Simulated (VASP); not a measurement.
**PbO (Litharge) under changes of volume**

One of the cells (20.075 Å³/atom); the others are scaled copies at fixed shape and fractional positions:

```
Pb O
1.0
     3.98804    0.00000    0.00000
     0.00000    3.98804    0.00000
     0.00000    0.00000    5.04878
Pb O
2 2
Direct
  0.50000 0.00000 0.76496
  0.00000 0.50000 0.23504
  0.50000 0.50000 0.00000
  0.00000 0.00000 0.00000
```

- Program: VASP 6.6.1
- Functional: PBEsol
- Potentials or basis: VASP PAW PBE potentials, release 64 (Pb_d, O)
- Cutoff: 520 eV
- k mesh: 6 × 6 × 6
- Occupations: gaussian, width 0.02 eV
- Spin: no spin polarisation

```tsv
volume (Å³/atom)	energy over the lowest point (meV/atom)	pressure (GPa)	gap on the mesh (eV)	largest force (eV/Å)
19.272	?	?	?	?
19.673	2.58	1.8	1.18	0.272
20.075	0.00	0.0	1.21	0.008
20.476	1.58	-1.5	1.24	0.267
20.878	6.87	-3.0	1.27	0.508
```

Problem. What does the run at 19.272 Å³/atom give?

Solution. Energy over the lowest point 9.81 meV/atom; pressure 3.7 GPa; gap on the mesh 1.15 eV; largest force 0.573 eV/Å.

Worked out: A Birch-Murnaghan fit of order 2 (a polynomial in V^(-2/3)) to the other rows has its minimum at 20.12 Å³/atom with B0 = V·E''(V) = 82 GPa at fixed shape and positions, which overstates the stiffness. It gives 9.69 meV/atom at 19.272 Å³/atom, against the run's 9.81, and -dE/dV = 3.8 GPa, against 3.7. A straight line through the other rows of the gap, of slope 1.51 eV per unit of ln V, extrapolates to 1.15 eV, against the run's 1.15.

Energies are extrapolated to zero smearing.

Caveats: the PAW data sets were made with another functional, which shifts forces and pressure a little; spin-orbit coupling is left out, which as a rule narrows the gap of such compounds by several tenths of an eV.

A mesh can miss the band edges.

Run times: 5 timed runs behind this (PBEsol equation of state; inputs of 4 atoms) took 74 to 84 s of wall time each (median 74 s), on 2 MPI ranks of Intel Xeon Platinum 8375C (Ice Lake). Launch command: `mpirun -np 2 vasp_std > vasp.out`. The hosts were shared with other jobs, which can slow a run.
